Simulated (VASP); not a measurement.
# Te2Pd in VASP: the effect of strain

The system is Te2Pd.

```
Te Pd
1.0
     3.86688    0.00000    0.00000
    -1.93344    3.48835    0.00000
     0.00000    0.00000    5.11800
Te Pd
2 1
Direct
  0.33333 0.66667 0.25000
  0.66667 0.33333 0.75000
  0.00000 0.00000 0.00000
```

The cell isn't the ideal one: strain = -0.04.

Alike in all runs:

```yaml
Program: VASP 6.6.1
Task: single point
Functional: PBE
Potentials_or_basis: VASP PAW PBE potentials, release 64 (Te, Pd)
Cutoff: 520 eV
k_mesh: 8 × 8 × 5
Occupations: fermi-dirac, width 0.05 eV
Spin: no spin polarisation
Strain_kind: uniaxial_x
Further_INCAR_settings: ALGO = Fast; EDIFF = 1e-06; NBANDS = 18
```

Question: One run gave: pressure 8.7 GPa; largest force 1.11 eV/Å. Which strain did it use?
A. -0.02
B. 0.01
C. 0
D. -0.01
E. 0.02

Answer: D.

```csv
strain,pressure (GPa),largest force (eV/Å)
-0.04,13.1,1.51
-0.02,10.1,1.23
-0.01,8.7,1.11
0,7.4,1.00
0.01,6.2,0.90
0.02,5.1,0.81
0.04,3.1,0.66
```

Caveats: forces of over 1 eV/Å show positions far from the minimum, so gaps and moduli don't describe the material at rest (some runs).

Cost: 7 timed runs behind this (PBE single point; inputs of 3 atoms) took 60 s to 2.3 min of wall time each (median 2 min), on one MPI rank of Intel Xeon Platinum 8259CL (Skylake/Cascade Lake). Launch command: `mpirun -np 1 vasp_std > vasp.out`. The hosts were shared with other jobs, which can slow a run.
